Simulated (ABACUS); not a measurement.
# Cr (Im-3m) in ABACUS: single point with LDA-PW92

Aim: the single point of Cr with LDA-PW92.

Program: ABACUS 3.10.1. These are calculated values, not measurements. Logs are shortened: lines on timing, memory, paths and dates and some standing lists are left out, and cuts for length are marked.

## 1. The crystal as given

Symmetry: Im-3m, No. 229, cubic system. Conventional cell: a = 2.969 Å, b = 2.969 Å, c = 2.969 Å, α = 90.00°, β = 90.00°, γ = 90.00°. Cr (site symmetry m-3m) is surrounded by 8 Cr at 2.57 Å.

## 2. Single point, LDA-PW92, collinear spin, ferromagnetic start

File INPUT:

```
INPUT_PARAMETERS
suffix              Cr
calculation         scf
basis_type          pw
pseudo_dir          ./
symmetry            1
dft_functional      LDA_X+LDA_C_PW
ecutwfc             40
pseudo_rcut         10
nspin               2
nbands              19
ks_solver           dav
smearing_method     fd
smearing_sigma      0.00367493
scf_thr             1e-08
scf_nmax            100
mixing_type         broyden
mixing_beta         0.4
cal_force           1
cal_stress          1
ecutrho             320
out_chg             1
kpar                4
```

File STRU:

```
ATOMIC_SPECIES
Cr 51.9961 cr_lda_v1.5.uspp.F.UPF

LATTICE_CONSTANT
1.8897261246

LATTICE_VECTORS
-1.4844496776 1.4844496776 1.4844496776
1.4844496776 -1.4844496776 1.4844496776
1.4844496776 1.4844496776 -1.4844496776

ATOMIC_POSITIONS
Direct

Cr
0.0
1
0.0000000000 0.0000000000 0.0000000000 1 1 1 mag 3
```

File KPT:

```
K_POINTS
0
Gamma
10 10 10 0 0 0
```

Potentials or basis: GBRV ultrasoft 1.5 LDA, plane waves.

Launch:

```console
$ OMP_NUM_THREADS=1 mpirun -np 4 abacus > log
```

running log:

```text
ABACUS v3.10.1

               Atomic-orbital Based Ab-initio Computation at UStc

 ------------------------------------------------------------------------------------

 READING GENERAL INFORMATION
                           global_out_dir = OUT.Cr/
                           global_in_card = INPUT
                               pseudo_dir = ./
                              orbital_dir =
                                    DSIZE = 4
                                    GSIZE = 1

 READING UNITCELL INFORMATION
                                    ntype = 1
                  lattice constant (Bohr) = 1.88973
              lattice constant (Angstrom) = 1

 READING ATOM TYPE 1
                               atom label = Cr
                      L=0, number of zeta = 1
                      L=1, number of zeta = 1
                      L=2, number of zeta = 1
             number of atom for this type = 1
               magnetization of element 1 = 3

                        TOTAL ATOM NUMBER = 1
DIRECT COORDINATES
    atom                   x                   y                   z     mag                  vx                  vy                  vz
taud_Cr1            0.0000000000        0.0000000000        0.0000000000  3.0000        0.0000000000        0.0000000000        0.0000000000

                          Volume (Bohr^3) = 88.2984
                             Volume (A^3) = 13.0845

 Lattice vectors: (Cartesian coordinate: in unit of a_0)
             -1.48445            +1.48445            +1.48445
             +1.48445            -1.48445            +1.48445
             +1.48445            +1.48445            -1.48445
 Reciprocal vectors: (Cartesian coordinate: in unit of 2 pi/a_0)
                   +0           +0.336825           +0.336825
            +0.336825                  +0           +0.336825
            +0.336825           +0.336825                  +0
 The esolver type has been set to : ksdft_pw

                PAO radial cut off (Bohr) = 10

 Read in pseudopotential file is cr_lda_v1.5.uspp.F.UPF
                     pseudopotential type = US
          exchange-correlation functional = PZ
                 nonlocal core correction = 1
                        valence electrons = 14
                                     lmax = 2
                           number of zeta = 4
                     number of projectors = 6
                           L of projector = 0
                           L of projector = 0
                           L of projector = 1
                           L of projector = 1
                           L of projector = 2
                           L of projector = 2
 XC functional updated to : LDA_X+LDA_C_PW
          exchange-correlation functional = LDA_X+LDA_C_PW
     initial pseudo atomic orbital number = 10
 The readin total magnetization is 3

 SETUP THE ELECTRONS NUMBER
            electron number of element Cr = 14
      total electron number of element Cr = 14
            AUTOSET number of electrons:  = 14
                           occupied bands = 7
                                   NBANDS = 19
                                   NLOCAL = 9

%%%%%%%%%%%%%%%%%%%%%%%%%%%%%%%%%%%%%%%%%%%%%%%%%%%%%%%%%%%%%%%%%%%%%%%%%%%%%%%%%%%%%%%%%%%%%%%%%%%%%%%%%%
 Warning: the number of valence electrons in pseudopotential > 6 for Cr: [Ar] 3d5 4s1
 Pseudopotentials with additional electrons can yield (more) accurate outcomes, but may be less efficient.
 If you're confident that your chosen pseudopotential is appropriate, you can safely ignore this warning.
%%%%%%%%%%%%%%%%%%%%%%%%%%%%%%%%%%%%%%%%%%%%%%%%%%%%%%%%%%%%%%%%%%%%%%%%%%%%%%%%%%%%%%%%%%%%%%%%%%%%%%%%%%

 SETUP THE PLANE WAVE BASIS
 energy cutoff for charge/potential (unit:Ry) = 160
            fft grid for charge/potential = [ 20, 20, 20 ]
                        fft grid division = [ 1, 1, 1 ]
        big fft grid for charge/potential = [ 27, 27, 27 ]
                                     nbxx = 19683
                                     nrxx = 8000

 SETUP PLANE WAVES FOR CHARGE/POTENTIAL
                    number of plane waves = 3043
                         number of sticks = 281

 PARALLEL PW FOR CHARGE/POTENTIAL
     PROC   COLUMNS(POT)             PW
        1            281           3043
 --------------- sum -------------------
        1            281           3043
                            number of |g| = 59
                                  max |g| = 14.2948
                                  min |g| = 0

 energy cutoff for dense charge/potential (unit:Ry) = 320
      fft grid for dense charge/potential = [ 27, 27, 27 ]
                                     nrxx = 19683

 SETUP PLANE WAVES FOR dense CHARGE/POTENTIAL
                    number of plane waves = 8583
                         number of sticks = 561

 PARALLEL PW FOR dense CHARGE/POTENTIAL
     PROC   COLUMNS(POT)             PW
        1            561           8583
 --------------- sum -------------------
        1            561           8583
                            number of |g| = 118
                                  max |g| = 28.8166
                                  min |g| = 0

----------- Double Check Mixing Parameters Begin ------------
mixing_type: broyden
mixing_beta: 0.4
mixing_gg0: 1
mixing_gg0_min: 0.1
mixing_beta_mag: 1.6
mixing_gg0_mag: 0
mixing_ndim: 8
----------- Double Check Mixing Parameters End ------------

 LATTICE VECTORS: (CARTESIAN COORDINATE: IN UNIT OF A0)
             -1.48445            +1.48445            +1.48445
             +1.48445            -1.48445            +1.48445
             +1.48445            +1.48445            -1.48445
                       right hand lattice = 1
                                   NORM_A = 2.57114
                                   NORM_B = 2.57114
                                   NORM_C = 2.57114
                           ALPHA (DEGREE) = 109.471
                           BETA  (DEGREE) = 109.471
                           GAMMA (DEGREE) = 109.471

 The lattice vectors have been changed (STRU_SIMPLE.cif)

(for optimal symmetric configuration:)
                             BRAVAIS TYPE = 2
                     BRAVAIS LATTICE NAME = 02. Cubic I (body-centered)
                                    ibrav = 2
                                    IBRAV = 2
                                  BRAVAIS = BODY CENTERED CUBIC
                       LATTICE CONSTANT A = 2.9689
Original cell was already a primitive cell.
                        ROTATION MATRICES = 48
              PURE POINT GROUP OPERATIONS = 48
                   SPACE GROUP OPERATIONS = 48
                              POINT GROUP = O_h
               POINT GROUP IN SPACE GROUP = O_h

 SETUP K-POINTS
                                    nspin = 2
                   Input type of k points = Monkhorst-Pack(Gamma)
                                   nkstot = 1000
                       right hand lattice = 1
(for reciprocal lattice: )
                             BRAVAIS TYPE = 3
                     BRAVAIS LATTICE NAME = 03. Cubic F (face-centered)
                                    ibrav = 3
                       right hand lattice = 1
(for k-lattice: )
                             BRAVAIS TYPE = 3
                     BRAVAIS LATTICE NAME = 03. Cubic F (face-centered)
                                    ibrav = 3
                       right hand lattice = 1
                        ROTATION MATRICES = 48
                               nkstot_ibz = 47
K-POINTS REDUCTION ACCORDING TO SYMMETRY
     IBZ    DIRECT_X    DIRECT_Y    DIRECT_Z  WEIGHT  ibz2bz
       1  0.00000000  0.00000000  0.00000000  0.0010       0
       2 -0.10000000  0.10000000  0.00000000  0.0120       1
       3 -0.20000000  0.20000000  0.00000000  0.0120       2
       4 -0.30000000  0.30000000  0.00000000  0.0120       3
       5 -0.40000000  0.40000000  0.00000000  0.0120       4
       6  0.50000000  0.50000000  0.00000000  0.0060       5
[... 22 lines left out ...]
      29  0.50000000  0.40000000  0.20000000  0.0480     156
      30  0.50000000  0.30000000  0.30000000  0.0240     157
[... 17 further k points ...]

                               nkstot now = 47
[... K-POINTS DIRECT COORDINATES: 47 rows ...]

           k-point number in this process = 12
       minimum distributed K point number = 11
[... stars of the k points ...]
                             nks(nspin=2) = 24
                          nkstot(nspin=2) = 94

[... K-POINTS CARTESIAN COORDINATES: 24 rows ...]

[... K-POINTS DIRECT COORDINATES: 24 rows ...]

 SETUP PLANE WAVES FOR WAVE FUNCTIONS
     energy cutoff for wavefunc (unit:Ry) = 40
              fft grid for wave functions = [ 20, 20, 20 ]
                    number of plane waves = 675
                         number of sticks = 99

 PARALLEL PW FOR WAVE FUNCTIONS
     PROC   COLUMNS(POT)             PW
        1             99            675
 --------------- sum -------------------
        1             99            675

 SETUP NONLOCAL PSEUDOPOTENTIALS IN PLANE WAVE BASIS
 Cr non-local projectors:
 projector 1 L=0
 projector 2 L=0
 projector 3 L=1
 projector 4 L=1
 projector 5 L=2
 projector 6 L=2
      TOTAL NUMBER OF NONLOCAL PROJECTORS = 18

 Init Non-Local PseudoPotential table :
 Init Non-Local-Pseudopotential done.

                                     npwx = 384

 Make real space PAO into reciprocal space.
       max mesh points in Pseudopotential = 679
     dq(describe PAO in reciprocal space) = 0.01
                                    max q = 763

 number of pseudo atomic orbitals for Cr is 4
WARNING: norm of atomic wavefunction # 3 of atomic type Cr is 0.999996, renormalized

 -------------------------------------------
 SELF-CONSISTENT
 -------------------------------------------
                                 init_chg = atomic

 PW ALGORITHM --------------- ION=   1  ELEC=   1--------------------------------

          total magnetism (Bohr mag/cell) = 0.572128
       absolute magnetism (Bohr mag/cell) = 0.589234
                        nelec for spin up = 7.28606
                      nelec for spin down = 6.71394

 Density error is 2.42502510374
                          Error Threshold = 0.01
----------------------------------------------------------
     Energy           Rydberg                 eV
----------------------------------------------------------
 E_KohnSham     -174.9541376698      -2380.3731609852
 E_Harris       -191.9285232799      -2611.3215253321
 E_Fermi        1.5411892976         20.9689561437
----------------------------------------------------------

 PW ALGORITHM --------------- ION=   1  ELEC=   2--------------------------------
          total magnetism (Bohr mag/cell) = -0.299903709333
       absolute magnetism (Bohr mag/cell) = 0.300731963439
                        nelec for spin up = 6.85004814533
                      nelec for spin down = 7.14995185467
[... 107 lines left out ...]
 PW ALGORITHM --------------- ION=   1  ELEC=   9--------------------------------
          total magnetism (Bohr mag/cell) = -0.000166149715033
       absolute magnetism (Bohr mag/cell) = 0.000206192003336
                        nelec for spin up = 6.99991692514
                      nelec for spin down = 7.00008307486

 Density error is 3.57549834293e-09
                          Error Threshold = 1.37158727664e-10
----------------------------------------------------------
     Energy           Rydberg                 eV
----------------------------------------------------------
 E_KohnSham     -175.4762027600      -2387.4762209400
 E_KS(sigma->0) -175.4758887651      -2387.4719488201
 E_Harris       -175.4766997670      -2387.4829830659
 E_band         -13.3420416016       -181.5277887351
 E_one_elec     -65.5550160482       -891.9217507375
 E_Hartree      39.2548030682        534.0889955951
 E_xc           -22.0384539510       -299.8485488443
 E_Ewald        -127.1369078392      -1729.7863727135
 E_entropy(-TS) -0.0006279898        -0.0085442398
 E_descf        0.0000000000         0.0000000000
 E_exx          0.0000000000         0.0000000000
 E_Fermi        1.2117785131         16.4870924915
----------------------------------------------------------

 charge density convergence is achieved
 final etot is -2387.4762209 eV
 EFERMI = 16.487092492 eV

 STATE ENERGY(eV) AND OCCUPATIONS    NSPIN == 2
SPIN UP :
 1/12 kpoint (Cartesian) = 0.0000 0.0000 0.0000 (369 pws)
       1       -54.7674     0.00100000
       2       -26.0540     0.00100000
       3       -26.0540     0.00100000
       4       -26.0540     0.00100000
       5        9.05699     0.00100000
       6        15.6809     0.00100000
[... 11 lines left out ...]
      18        46.8402        0.00000
      19        47.7173        0.00000
[... 85 lines left out ...]
 6/12 kpoint (Cartesian) = 0.16841 0.16841 0.33683 (384 pws)
       1       -54.6356     0.00600000
       2       -26.6880     0.00600000
       3       -26.2590     0.00600000
       4       -26.0565     0.00600000
       5        12.5854     0.00600000
       6        14.3810     0.00600000
[... 11 lines left out ...]
      18        51.6210        0.00000
      19        53.4272        0.00000

[... levels at 18 further k points ...]

------------------------------------------------------------------------------------------
 TOTAL-FORCE (eV/Angstrom)
------------------------------------------------------------------------------------------
                       Cr1         0.0000000000         0.0000000000         0.0000000000
------------------------------------------------------------------------------------------

----------------------------------------------------------------
 TOTAL-STRESS (KBAR)
----------------------------------------------------------------
      -375.4689699165         0.0000000000         0.0000000000
        -0.0000000000      -375.4689699165        -0.0000000000
         0.0000000000         0.0000000000      -375.4689699165
----------------------------------------------------------------
 TOTAL-PRESSURE: -375.468970 KBAR

 --------------------------------------------
 !FINAL_ETOT_IS -2387.4762209399800668 eV
 --------------------------------------------
```

It took 3.4 s on 4 MPI ranks of Intel Xeon 6975P-C (Granite Rapids), shared host; peak memory 0.32 GiB.

What came out:

```
Free energy            : -2387.4762 eV
Pressure               : -37.5 GPa
Band gap on the k mesh : none (metal or under the smearing width)
Net moment             : 0.00 μB per cell
Absolute moment        : 0.00 μB per cell
```

Levels at points of the mesh, in eV from the Fermi level:
Spin up:
```tsv
k point	band 5	band 6	band 7	band 8	band 9	band 10
(0.00, 0.00, 0.00)	-7.43	-0.81	-0.81	-0.81	0.90	0.90
(0.50, 0.50, 0.00)	-3.90	-2.11	0.89	0.93	1.17	2.38
(0.50, 0.50, 0.50)	-3.68	-3.68	2.05	2.05	2.05	9.51
```
Spin down:
| k point | band 5 | band 6 | band 7 | band 8 | band 9 | band 10 |
| --- | --- | --- | --- | --- | --- | --- |
| (0.00, 0.00, 0.00) | -7.43 | -0.81 | -0.81 | -0.81 | 0.90 | 0.90 |
| (0.50, 0.50, 0.00) | -3.90 | -2.11 | 0.89 | 0.93 | 1.17 | 2.38 |
| (0.50, 0.50, 0.50) | -3.68 | -3.68 | 2.05 | 2.05 | 2.05 | 9.51 |

Caveat: the starting moments collapsed, and a magnetic state may lie lower; the pressure on the cell as given is tens of GPa.
